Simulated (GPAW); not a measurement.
Crystal: Au.

```
CELL_PARAMETERS angstrom
0.00000 2.03500 2.03500
2.03500 0.00000 2.03500
2.03500 2.03500 0.00000
ATOMIC_POSITIONS crystal
Au 0.00000 0.00000 0.00000
```

```yaml
Program: GPAW 26.7.0
Task: relaxation of cell and atoms
Functional: RPBE
Potentials_or_basis: the program's PAW data sets (release 1.2.1) made for this functional
Cutoff: 600 eV
Basis: pw
k_mesh: 11 × 11 × 11
Occupations: fermi-dirac, width 0.05 eV
Spin: no spin polarisation
```

At the start: pressure 17.2 GPa; volume 16.85 Å³/atom.

**Question.** How do energy, volume and symmetry change on relaxing?

**Answer.** Over 17 steps the energy falls by 88.2 meV/atom and the volume is 18.70 Å³/atom (+10.9 %); space group Fm-3m (No. 225, to 0.05 Å).

The path:
```tsv
step	energy change (eV)	largest force (eV/Å)	pressure (GPa)	volume (Å³)
1	0.0000	0.0000	17.15	16.85
2	-0.0694	0.0000	6.95	17.79
3	-0.0831	0.0000	-3.06	19.22
4	-0.0840	0.0000	-2.78	19.17
5	-0.0856	0.0000	-2.23	19.07
6	-0.0871	0.0000	-1.44	18.93
7	-0.0881	0.0000	-0.47	18.77
8	-0.0880	0.0000	0.60	18.60
9	-0.0880	0.0000	0.59	18.61
10	-0.0880	0.0000	0.55	18.61
11	-0.0880	0.0000	0.51	18.62
12	-0.0880	0.0000	0.45	18.63
13	-0.0881	0.0000	0.38	18.64
14	-0.0881	0.0000	0.29	18.65
15	-0.0881	0.0000	0.20	18.66
16	-0.0882	0.0000	0.10	18.68
17	-0.0882	0.0000	-0.02	18.70
```

Final structure:
```
Au
1.0
     0.00000    2.10667    2.10667
     2.10667    0.00000    2.10667
     2.10667    2.10667    0.00000
Au
1
Direct
  0.00000 0.00000 0.00000
```

Caveat: with this Au data set, volumes or pressures lay over 1.5 % or 2 GPa off other programs in two to four cells of ten; the real-space grid changes only in steps as the cell moves; the volume moved by +11 % from the deposited cell, more than functionals usually miss.

The RPBE cell relaxation behind this took 2.5 min on one thread of Arm Neoverse V1. The host was shared with other jobs, which can slow a run.
